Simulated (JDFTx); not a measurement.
**ScB2 under changes of volume**

One of the cells (10.083 Å³/atom); the others are scaled copies at fixed shape and fractional positions:

```xyz
3
Lattice="3.1500 0.0000 0.0000 -1.5750 2.7280 0.0000 0.0000 0.0000 3.5200" Properties=species:S:1:pos:R:3 pbc="T T T"
Sc    0.0000    0.0000    0.0000
B     1.5750    0.9093    1.7600
B     0.0000    1.8187    1.7600
```

| Quantity | Value |
| --- | --- |
| Program | JDFTx 1.7.0 (patched build) |
| Functional | PBE |
| Potentials or basis | PseudoDojo-SR-PBE-0.5-standard |
| Cutoff | 1061 eV |
| Density cutoff | 8490 eV |
| k mesh | 10 × 10 × 8 |
| Occupations | fermi-dirac, width 0.05 eV |
| Spin | no spin polarisation |

| volume (Å³/atom) | energy over the lowest point (meV/atom) | pressure (GPa) |
| --- | --- | --- |
| 9.478 | 20.22 | 12.2 |
| 9.679 | 7.88 | 7.4 |
| 9.881 | ? | ? |
| 10.083 | 0.00 | -0.9 |
| 10.284 | 3.44 | -4.5 |
| 10.486 | 11.21 | -7.8 |
| 10.688 | 22.91 | -10.8 |

Question: What does the run at 9.881 Å³/atom give?

Answer: Energy over the lowest point 1.32 meV/atom; pressure 3.0 GPa.

Worked out: A Birch-Murnaghan fit of order 3 (a polynomial in V^(-2/3)) to the other rows has its minimum at 10.03 Å³/atom with B0 = V·E''(V) = 193 GPa and B' = 3.9 at fixed shape and positions, which overstates the stiffness. It gives 1.30 meV/atom at 9.881 Å³/atom, against the run's 1.32, and -dE/dV = 3.1 GPa, against 3.0.

Energies are extrapolated to zero smearing.

Run times: 7 timed runs behind this (PBE equation of state; inputs of 3 atoms) took 92 to 99 s of wall time each (median 96 s), on one thread of Arm Neoverse V2. Launch command: `jdftx -c 1 -i ScB2.in -o ScB2.out`. The hosts were shared with other jobs, which can slow a run.
